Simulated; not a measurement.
# Cu2Se (Berzelianite): equation of state with PBE

The system is Cu2Se (Berzelianite).

```
Se Cu
1.0
     0.00000    2.92000    2.92000
     2.92000    0.00000    2.92000
     2.92000    2.92000    0.00000
Se Cu
1 2
Direct
  0.00000 0.00000 0.00000
  0.50000 0.50000 0.50000
  0.75000 0.75000 0.75000
```

```
Program             : unnamed code
Task                : equation of state
Functional          : PBE
Potentials or basis : built-in PAW
Cutoff              : 420 eV
Density cutoff      : 1680 eV
k mesh              : 8 × 8 × 8
Occupations         : fermi-dirac, width 0.05 eV
Spin                : no spin polarisation
```

```
Equilibrium volume                      : 16.29 Å³/atom
Bulk modulus                            : 88 GPa
Pressure derivative of the bulk modulus : 4.9
```

Energy against volume, from the lowest point:
| volume (Å³/atom) | energy (meV/atom) |
| --- | --- |
| 15.602 | 8.70 |
| 15.934 | 2.23 |
| 16.266 | 0.00 |
| 16.598 | 1.52 |
| 16.930 | 6.37 |
| 17.262 | 14.17 |
| 17.594 | 24.59 |

All runs of the series together: 15 s on 2 threads of Arm Neoverse V2, with other jobs on the host.

Caveat: the run has no spin polarisation.
